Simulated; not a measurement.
## Be2B: experiment and calculation

**What was measured.**

From a printed reference work (data compilation, original work of 1955), for a bulk crystal of Be2B: lattice constant a 4.661 Å.

How close the calculation comes is told at the end.

Computed with DFT PBE, scalar-relativistic, plane waves, PAW.

Cutoff 420 eV; k points 14×14×14 on the computed 3-atom cell (Γ-centred); Gaussian smearing, width 0.10 eV; no spin polarisation.

Relaxed structure:

```
Be B
1.0
     0.00000    2.28464    2.28464
     2.28464    0.00000    2.28464
     2.28464    2.28464    0.00000
Be B
2 1
Direct
  0.25000 0.25000 0.25000
  0.75000 0.75000 0.75000
  0.00000 0.00000 0.00000
```

```json
{"Space group": "Fm-3m (No. 225)", "Volume per atom": "53.6 bohr³", "Formation energy from the elements' standard states (uncorrected)": "+0.042 eV/atom", "Kohn–Sham band gap": "none (metal)", "Density of states at the Fermi level": "0.8 states/eV per cell", "Orbital (Löwdin) character within 0.5 eV of the Fermi level": "B 2p 81 %, unprojected 15 %", "Bulk modulus": "146 GPa", "Its pressure derivative": "3.4", "Bader charge by site (e)": "Be (2 in the cell) 1.54, B (1 in the cell) -3.08"}
```

Against the measured lattice constant a of Be2B, 4.661 Å (a printed reference work (data compilation, original work of 1955)), the calculated 4.569 Å is off by -2.0 %. The calculation is for 0 K without zero-point motion.

The cell was reached from a generator's guess, though it ends in a space group that the part of the Crystallography Open Database at hand lists for this formula. Löwdin shares on free-atom orbitals overweight diffuse shells.

Wall time of the runs with 3 atoms in the input, where recorded: PBE cell relaxation (2 runs), 5.5 to 10 s each; PBE single point, 39 s. They ran on one thread of Arm Neoverse N1. Launch command: `dft run input.yaml --threads 1 --pin off --max-ram 2560MiB --backend cpu --events-out ev --progress --plain --runs-dir out`. This isn't a like-for-like benchmark. The hosts were shared, and the program was a development build.
